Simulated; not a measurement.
The system is Sb.

```
Sb
1.0
     0.00000    2.37124    2.37124
     2.37124    0.00000    2.37124
     2.37124    2.37124    0.00000
Sb
1
Direct
  0.00000 0.00000 0.00000
```

This isn't the form of Sb at room conditions, which is rhombohedral.

| Item | Value |
| --- | --- |
| Program | unnamed code |
| Task | relaxation of cell and atoms |
| Functional | RPBE |
| Dispersion | D3(BJ) |
| Potentials or basis | built-in PAW |
| Cutoff | 420 eV (not typed: the program's choice for these potentials) |
| k mesh | 10 × 10 × 10 |
| Occupations | fermi-dirac, width 0.05 eV |
| Spin | no spin polarisation |

At the start: volume 26.67 Å³/atom.

Task: How do energy, volume and symmetry change on relaxing?

Result: It ends after 6 steps and the volume is 19.94 Å³/atom (-25.2 %); space group Fm-3m (No. 225, to 0.05 Å).

The path:
| step | energy change (eV) | largest force (eV/Å) | volume (Å³) |
| --- | --- | --- | --- |
| 1 | 0.0000 | 0.0000 | 26.67 |
| 2 | -0.4526 | 0.0000 | 22.95 |
| 3 | -0.6225 | 0.0000 | 19.60 |
| 4 | -0.6253 | 0.0000 | 20.00 |
| 5 | -0.6254 | 0.0000 | 19.94 |
| 6 | -0.6237 | 0.0000 | 19.94 |

Final structure:
```xyz
1
Lattice="0.0000 2.1524 2.1524 2.1524 0.0000 2.1524 2.1524 2.1524 0.0000" Properties=species:S:1:pos:R:3 pbc="T T T"
Sb    0.0000    0.0000    0.0000
```

Caveat: the volume moved by over 15 %; the plane-wave basis is chosen anew once the cell has moved, so the energies of steps on either side of that aren't comparable; pairwise dispersion overbinds metals, which lowers pressure and volume; the PAW data sets come from PBE, with cores solved anew for the run's functional, which leaves a small shift of forces and pressure.

The RPBE+D3(BJ) cell relaxation behind this took 3.5 s on 2 threads of Intel Xeon Platinum 8259CL (Skylake/Cascade Lake), with a peak memory of 0.37 GiB. The command was `dft run input.yaml --threads 2 --pin off --max-ram 5632MiB --backend cpu --events-out ev --progress --plain --runs-dir out`. The host was shared, and the program was a development build.
